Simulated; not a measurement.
**Computed properties of Te₂Rh**

```yaml
crystal:
  lattice:
    - [3.92000, 0.00000, 0.00000]
    - [-1.96000, 3.39482, 0.00000]
    - [0.00000, 0.00000, 5.41000]
  atoms:
    - { symbol: Te, position: [0.33333, 0.66667, 0.25000] }
    - { symbol: Te, position: [0.66667, 0.33333, 0.75000] }
    - { symbol: Rh, position: [0.00000, 0.00000, 0.00000] }
```

Atoms are numbered in the order listed.

The cell is COD entry 9009118, as deposited and not checked against the literature; nothing was relaxed. Its inner coordinates are ideal values, not refined ones.

Spin polarisation is left out, and whether a magnetic state lies lower isn't shown here.

Spin–orbit coupling is left out, though it moves levels of the heavy atoms by tenths of an eV or more.

All numbers are computed: DFT, PBE, all-electron LAPW, scalar-relativistic; DFT, PBE, PAW with the program's default frozen-core files, scalar-relativistic.

For LAPW: a Γ-centred 10×10×6 k mesh, Fermi–Dirac smearing of 0.08 eV, basis error target 0.5 meV/atom, no spin polarisation. PAW takes a cutoff of 420 eV at this cell. The runs share mesh, smearing and spin set-up. Values come from LAPW unless marked.

```
Pressure at this cell                                                                                                  : 3.70 GPa
Largest force                                                                                                          : 0.366 eV/Å on Te1
Löwdin charges (with 0.21 e of the cell spilling out of the atomic basis, so their sizes and signs hang on that basis) : Te1 0.12, Rh3 -0.02 e
Stress xx, yy, zz (compression positive)                                                                               : 4.01, 4.01, 3.08 GPa
Volume per atom                                                                                                        : 24.00 Å³
```

Predict this quantity. Density of states at the Fermi level (0.2 eV bin).

1.75 states/eV per cell.

Predict this quantity. Bader charges (from the PAW run).

Te1 +0.14, Rh3 -0.29 e.

Give the computed value. Band gap.

none: with an odd electron count and no spin polarisation the bands can't all be full, a metal in this set-up (spin order or a larger cell could open a gap).

Timing: of two timed runs behind this (inputs of 3 atoms), the shorter took 29 s of wall time and the longer 77 s, on one thread (processor not recorded). The program was a development build.
